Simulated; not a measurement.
# TiGeSb: how the free axis answers a strain

TiGeSb, P4/nmm, a = 3.674 Å, c = 8.146 Å. The structure is a COD entry; whether it is the stable form wasn't checked. The program: PBEsol, PAW, 420 eV, Γ-centred 10×10×6 mesh on 6 atoms, Gaussian smearing 0.10 eV; no spin polarisation. Series: uniaxial strain along c, with a, b and atoms relaxed; x is the strain in per cent. y is the change of a in per cent of 3.674 Å.

| x (%) | y (%) |
| --- | --- |
| -6.0 | ? |
| -4.0 | 0.84 |
| -2.0 | 0.40 |
| 0.0 | 0.00 |
| 2.0 | -0.35 |
| 4.0 | -0.68 |
| 6.0 | -0.98 |

Problem. Fit y = c1 x + c2 x² to the other rows, say what c1 measures, and predict the missing y.

Solution. Least squares on the rows shown. y = −0.1904 x + 0.004677 x². So −c1 = 0.190 is Poisson's ratio for this pair of axes. At x = -6.0 the fit asked for gives 1.31 %. The run gave 1.37 %, so the fit is 0.06 % too low, 2.6 % of the span of the series, against an rms of 0.007 % on the fitted rows. The row lies outside the fitted range. With a term in x³ added, a fit to the same known rows predicts 1.35 %, which recovers part of the miss; the known rows don't hold the rest.

Wall time of the runs with 6 atoms in the input, where recorded: PBEsol single point, 31 s on one thread of Arm Neoverse V1; PBEsol cell relaxation (6 runs), 2.2 to 2.6 min each on one thread of Arm Neoverse V2. This isn't a like-for-like benchmark. The hosts were shared, so the times are rough. The program was a development build.
